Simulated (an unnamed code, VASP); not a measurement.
# One calculation of NiO, two programs

Contents of INCAR:

```
SYSTEM = NiO
ALGO = Normal
EDIFF = 1E-6
ENCUT = 520
GGA = PE
ISIF = 2
ISMEAR = -1
LASPH = .True.
LCHARG = .False.
LREAL = .False.
LWAVE = .False.
NBANDS = 15
NELM = 80
PREC = Accurate
SIGMA = 0.03
```

Contents of KPOINTS:

```
k-points
0
Gamma
  8 8 8
  0 0 0
```

POSCAR

```
NiO
1.0
    0.0000000000      2.0893000000      2.0893000000
    2.0893000000      0.0000000000      2.0893000000
    2.0893000000      2.0893000000      0.0000000000
O Ni
1 1
Direct
    0.5000000000      0.5000000000      0.5000000000
    0.0000000000      0.0000000000      0.0000000000
```

Input for the unnamed code:

```yaml
crystal:
  lattice:
    - [0.0, 2.0893, 2.0893]
    - [2.0893, 0.0, 2.0893]
    - [2.0893, 2.0893, 0.0]
  atoms:
    - { symbol: O, position: [0.5, 0.5, 0.5] }
    - { symbol: Ni, position: [0.0, 0.0, 0.0] }
hamiltonian:
  xc: pbe
  pseudopotentials: { kind: paw }
basis:
  ecutwfc: 420
kpoints:
  mp_grid: { grid: [8, 8, 8] }
scf:
  occupations: { method: fermi_dirac, width: 0.03 }
  lower_state_search: "off"
output:
  forces: true
  stress: true
  write_density: true
  write_potential: true
  elf: true
  volumetric_format: npy
```

Alike in both runs: task single point; functional PBE; k mesh 8 × 8 × 8; occupations fermi-dirac, width 0.03 eV; no spin polarisation.

|  | VASP | unnamed code |
| --- | --- | --- |
| version | VASP 6.6.1 | unnamed code |
| potentials or method | VASP PAW PBE potentials, release 64 (O, Ni) | PAW, plane waves, scalar-relativistic |
| plane-wave cutoff (eV) | 520 | 420 |
| valence electrons in the cell | 16 | 24 |

```csv
,VASP,unnamed code,unnamed code less VASP
pressure (GPa),-2.0,-2.2,-0.17
```

The two sets of potentials don't hold the same shells in valence.

Caveats: the run has no spin polarisation; semilocal functionals often make such compounds metallic where correlation or magnetic order opens a gap, which also shifts bond lengths. Spin polarisation is off, so any magnetic state and its effect on volume and gap are missing.

Run times:

|  | unnamed code | VASP |
| --- | --- | --- |
| wall time | 1.2 s | not given |
| run on | 2 threads | 1 core |
| processor | Arm Neoverse V1 | AMD EPYC 7R43 (Zen 3) |
| launch command | `dft run input.yaml --threads 2 --pin off --max-ram 5120MiB --backend cpu --events-out ev --progress --plain --runs-dir out` | `mpirun -np 1 vasp_std > vasp.out` |

Each time is that of a single run on a host shared with other jobs, which can slow it. A run may also have computed things that aren't shown. The unnamed code was a development build.
